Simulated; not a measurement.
## FeGe2: band structure with r2SCAN

The system is FeGe2.

```
Ge Fe
1.0
    -2.95956    2.95956    2.45140
     2.95956   -2.95956    2.45140
     2.95956    2.95956   -2.45140
Ge Fe
4 2
Direct
  0.84511 0.34511 0.19021
  0.65489 0.84511 0.50000
  0.34511 0.15489 0.50000
  0.15489 0.65489 0.80979
  0.25000 0.25000 0.00000
  0.75000 0.75000 0.00000
```

The cell is a database's computed one.

| Property | Result |
| --- | --- |
| Program | unnamed code |
| Task | band structure |
| Functional | r2SCAN |
| Potentials or basis | all-electron LAPW, scalar-relativistic |
| Cutoff | 293 eV (chosen from the basis error) |
| Basis error allowed | 0.002 eV/atom |
| k mesh | 7 × 7 × 7 |
| Occupations | fermi-dirac, width 0.05 eV |
| Spin | collinear spin, ferromagnetic start |
| Starting moments | [0.0, 0.0, 0.0, 0.0, 3.0, 3.0] μB |

```
Pressure                : 0.6 GPa
Largest force           : 0.039 eV/Å
Band gap along the path : none (metal or under the smearing width)
Net moment              : 3.40 μB per cell
Absolute moment         : 4.70 μB per cell
Site moments            : Ge -0.09; Fe +2.02 μB
```

Forces in eV/Å, atoms in the order of the input:
```
Ge   0.028  0.028  0.000
Ge   0.028 -0.028  0.000
Ge  -0.028  0.028  0.000
Ge  -0.028 -0.028  0.000
Fe   0.000  0.000  0.000
Fe   0.000  0.000  0.000
```

Levels at the corners of the path, in eV from the Fermi level:
Spin up:
```tsv
point	band 57	band 58	band 59	band 60	band 61	band 62	band 63	band 64	band 65	band 66
Γ	-2.64	-2.46	-2.04	-2.04	-2.03	-1.86	-0.31	-0.31	-0.25	0.03
X	-2.52	-2.33	-2.30	-2.13	-2.05	0.39	0.62	1.12	2.70	4.30
M	-2.12	-2.12	-1.99	-0.20	0.19	1.22	2.74	2.74	2.99	2.99
Γ	-2.64	-2.46	-2.04	-2.04	-2.03	-1.86	-0.31	-0.31	-0.25	0.03
Z	-2.20	-2.20	-1.96	-0.27	0.06	0.65	1.15	1.15	3.71	4.76
P	-2.70	-2.70	-1.49	-1.49	0.55	0.55	0.89	0.89	3.05	3.05
N	-2.25	-2.25	-2.02	-2.02	-0.16	-0.16	1.88	1.88	3.25	3.25
Z1	-2.20	-2.20	-1.96	-0.27	0.06	0.65	1.15	1.15	3.71	4.76
```
Spin down:
```csv
point,band 56,band 57,band 58,band 59,band 60,band 61
Γ,-2.39,-2.15,-1.88,-0.44,0.22,1.23
X,-1.74,-1.06,-0.85,0.05,1.40,1.57
M,-0.64,-0.50,0.26,1.04,1.38,1.38
Γ,-2.39,-2.15,-1.88,-0.44,0.22,1.23
Z,-0.53,-0.44,0.49,0.86,1.20,1.20
P,-1.98,-0.78,-0.78,-0.02,-0.02,1.69
N,-1.43,-0.58,-0.58,0.75,0.75,1.14
Z1,-0.53,-0.44,0.49,0.86,1.20,1.20
```

It took 2.4 min on 4 threads of Intel(R) Xeon(R) Processor @ 2.50GHz (Skylake/Cascade Lake), on a shared host, peak memory 1.5 GiB.
